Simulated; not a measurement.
# CrB: strain energy, fitted

CrB, Cmcm, a = 2.893 Å, b = 7.773 Å, c = 2.894 Å. The structure is a COD entry; whether it is the stable form wasn't checked. The program: PBEsol, PAW, 420 eV, Γ-centred 12×6×12 mesh on 8 atoms, Gaussian smearing 0.10 eV; no spin polarisation. Series: biaxial strain in the a-b plane, c and atoms relaxed; x is the strain in per cent. y is the free energy over the unstrained cell, V0 = 8.135 Å³/atom.

| x (%) | y (meV/atom) |
| --- | --- |
| -6.0 | ? |
| -4.0 | 60.58 |
| -2.0 | 14.45 |
| 0.0 | 0.00 |
| 2.0 | 13.09 |
| 4.0 | 49.56 |
| 6.0 | 105.61 |

Fit y = c2 x² + c3 x³ to the other rows, turn c2 into a modulus, and predict the missing energy.

Least squares on the rows shown. y = 3.4441 x² − 0.085229 x³. In eV per unit strain² c2 is 34.44; M is the biaxial modulus (E = M V0 ε²): 34.44 × 160.2 / (8.135) = 678 GPa. At x = -6.0 the fit asked for gives 142.40 meV/atom. The run gave 141.70 meV/atom, so the fit is 0.70 meV/atom too high, 0.49 % of the span of the series, against an rms of 0.04 meV/atom on the fitted rows. The row lies outside the fitted range. With a term in x⁴ added, a fit to the same known rows predicts 142.77 meV/atom, further off still.

Spin polarisation was left out, and a magnetic state may lie lower.

Wall times with 8 atoms in the input, where recorded: PBEsol single point, 30 s on one thread of Arm Neoverse V1; PBEsol cell relaxation (6 runs), 2 to 4.4 min each on one thread of Arm Neoverse V2. The times give a sense of scale, and aren't a controlled comparison. The hosts were shared, so the times are rough. The program was a development build.
